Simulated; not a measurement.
# Band structure of TiRh

```
CELL_PARAMETERS angstrom
2.94061 0.00000 0.00000
0.00000 2.94061 0.00000
0.00000 0.00000 3.41097
ATOMIC_POSITIONS crystal
Ti 0.50000 0.50000 0.50000
Rh 0.00000 0.00000 0.00000
```

Atoms are numbered in the order listed.

Structure from Materials Project entry mp-2583 (possibly hypothetical), not relaxed further.

Spin polarisation is left out, and whether a magnetic state lies lower isn't shown here.

Theory: DFT, r2SCAN, all-electron LAPW, scalar-relativistic.

Settings: a Γ-centred 14×14×12 k mesh, Fermi–Dirac smearing of 0.05 eV, basis error target 0.25 meV/atom, no spin polarisation.

Points in fractions of the reciprocal vectors of this cell: Γ (0, 0, 0), X (0, 0.5, 0), M (0.5, 0.5, 0), Z (0, 0, 0.5), R (0, 0.5, 0.5), A (0.5, 0.5, 0.5). The path joins them by straight lines in the order Γ–X–M–Γ–Z–R–A–Z–X; legs that retrace an earlier one aren't tabulated. Energies are in eV from the Fermi level.

Q: Metal or insulator at this level of theory?

A: No gap opens: metallic or semimetallic.

Q: Tabulate bands 16 to 22, counted from the lowest band of the run, along the path.

A: 
| k (1/Å) | point | band 16 | band 17 | band 18 | band 19 | band 20 | band 21 | band 22 |
| --- | --- | --- | --- | --- | --- | --- | --- | --- |
| 0.00 | Γ | -5.32 | -2.59 | -2.59 | -1.72 | 0.26 | 1.44 | 2.73 |
| 0.27 |  | -5.10 | -2.72 | -2.50 | -1.86 | 0.32 | 1.34 | 1.98 |
| 0.53 |  | -4.46 | -3.02 | -2.24 | -2.16 | 0.11 | 0.78 | 1.39 |
| 0.80 |  | -3.69 | -3.29 | -2.45 | -1.94 | -0.51 | -0.05 | 1.01 |
| 1.07 | X | -3.40 | -3.32 | -2.57 | -1.80 | -0.85 | -0.33 | 0.79 |
| 1.34 |  | -3.88 | -3.60 | -2.60 | -2.07 | -0.18 | 0.55 | 0.71 |
| 1.60 |  | -4.02 | -3.61 | -2.90 | -0.94 | 0.67 | 1.01 | 1.77 |
| 1.87 |  | -4.39 | -4.30 | -1.29 | 0.57 | 0.74 | 2.00 | 2.16 |
| 2.14 | M | -4.54 | -4.54 | -0.24 | 0.94 | 1.62 | 1.62 | 2.35 |
| 2.51 |  | -4.28 | -4.04 | -1.79 | -0.68 | 1.14 | 1.56 | 1.88 |
| 2.89 |  | -3.66 | -3.64 | -2.87 | -2.49 | 0.88 | 0.91 | 0.94 |
| 3.27 |  | -4.89 | -2.92 | -2.41 | -2.02 | 0.44 | 1.26 | 1.37 |
| 3.65 | Γ | -5.32 | -2.59 | -2.59 | -1.72 | 0.26 | 1.44 | 2.73 |
| 3.88 |  | -5.22 | -2.56 | -2.56 | -1.68 | 0.06 | 1.35 | 2.50 |
| 4.11 |  | -4.94 | -2.49 | -2.49 | -1.56 | -0.46 | 0.97 | 1.82 |
| 4.34 |  | -4.48 | -2.39 | -2.39 | -1.44 | -1.04 | -0.02 | 1.22 |
| 4.57 | Z | -4.16 | -2.34 | -2.34 | -1.38 | -1.31 | -0.77 | 0.99 |
| 4.84 |  | -4.24 | -2.47 | -2.41 | -1.84 | -0.98 | -0.72 | 1.28 |
| 5.10 |  | -3.32 | -2.78 | -2.60 | -1.68 | -1.24 | 0.11 | 1.68 |
| 5.37 |  | -3.16 | -3.06 | -1.89 | -1.11 | -0.41 | 0.68 | 1.54 |
| 5.64 | R | -3.37 | -3.17 | -1.60 | 0.32 | 0.46 | 0.47 | 0.73 |
| 5.90 |  | -3.59 | -3.32 | -1.54 | -0.28 | -0.08 | 0.32 | 0.96 |
| 6.17 |  | -3.84 | -3.67 | -1.37 | -1.29 | -0.85 | 0.27 | 1.58 |
| 6.44 |  | -3.99 | -2.43 | -1.98 | -1.39 | -1.20 | 0.07 | 2.26 |
| 6.71 | A | -4.11 | -2.22 | -1.58 | -1.58 | -1.13 | -0.21 | 2.42 |
| 7.08 |  | -4.01 | -2.40 | -2.19 | -1.84 | -1.23 | 0.37 | 2.20 |
| 7.46 |  | -3.67 | -3.47 | -3.42 | -1.55 | -1.24 | 0.86 | 1.16 |
| 7.84 |  | -4.18 | -3.02 | -2.23 | -2.04 | -1.00 | -0.31 | 0.99 |
| 8.22 | Z | -4.16 | -2.34 | -2.34 | -1.38 | -1.31 | -0.77 | 0.99 |
| 8.57 |  | -4.29 | -2.63 | -2.52 | -1.77 | -0.59 | -0.27 | 1.29 |
| 8.92 |  | -3.94 | -2.97 | -2.75 | -2.10 | 0.12 | 0.23 | 1.23 |
| 9.27 |  | -3.84 | -2.90 | -2.63 | -2.09 | -0.32 | -0.05 | 1.19 |
| 9.63 | X | -3.40 | -3.32 | -2.57 | -1.80 | -0.85 | -0.33 | 0.79 |

Run time: the run behind this (2 atoms in its input) needed 1.7 min on one thread (processor not recorded). The program was a development build.
